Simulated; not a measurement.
# Is this Ti3In structure stable?

It was relaxed at this level from a Materials Project cell.

Level of theory: DFT PBE, scalar-relativistic, plane waves, PAW. Cutoff 420 eV, Γ-centred 6×6×8 mesh (8-atom cell), Gaussian smearing of 0.10 eV, no spin polarisation.

```cif
data_structure
_symmetry_space_group_name_H-M 'P6_3/mmc'
_symmetry_Int_Tables_number 194
_cell_length_a 5.9216
_cell_length_b 5.9216
_cell_length_c 4.7923
_cell_angle_alpha 90.000
_cell_angle_beta 90.000
_cell_angle_gamma 120.000
_cell_volume 145.53
loop_
_atom_site_label
_atom_site_type_symbol
_atom_site_symmetry_multiplicity
_atom_site_Wyckoff_symbol
_atom_site_fract_x
_atom_site_fract_y
_atom_site_fract_z
_atom_site_occupancy
Ti1 Ti 6 h 0.16448 0.32896 0.25000 1
In1 In 2 d 0.33333 0.66667 0.75000 1
```

Formation energies are uncorrected and refer to the elements' standard structures at the same level.

Question: These tests were run: energy against the elements; random kick, then relaxation without symmetry; phonons on a 1×1×2 q mesh; elastic tensor. What do they show?

Answer:

```csv
test,result
energy against the elements,−0.14 eV/atom
"random kick, then relaxation without symmetry",returns
phonons on a 1×1×2 q mesh,no imaginary mode on the mesh
elastic tensor,least eigenvalue 22 GPa
```

It fails none of these tests. Competing phases weren't compared here.

The kick test ran on a coarse mesh. The run for the phonons used a 6×6×8 k mesh and Fermi–Dirac smearing of 0.15 eV. The run for the elastic tensor used a 6×6×8 k mesh and Fermi–Dirac smearing of 0.15 eV.

Wall-clock times, where recorded: PBE single point (2 runs, 8 atoms), 11 to 43 s each; PBE cell relaxation (8 atoms), 3.4 min; PBE phonon run, 28 min. They ran on one thread of Intel Xeon at 2.5 GHz (Skylake/Cascade Lake). Launch command: `dft run input.yaml --threads 1 --pin off --max-ram 2560MiB --backend cpu --events-out ev --progress --plain --runs-dir out`. Each time covers all that its run computed. The hosts were shared, so the times are rough. The program was a development build.
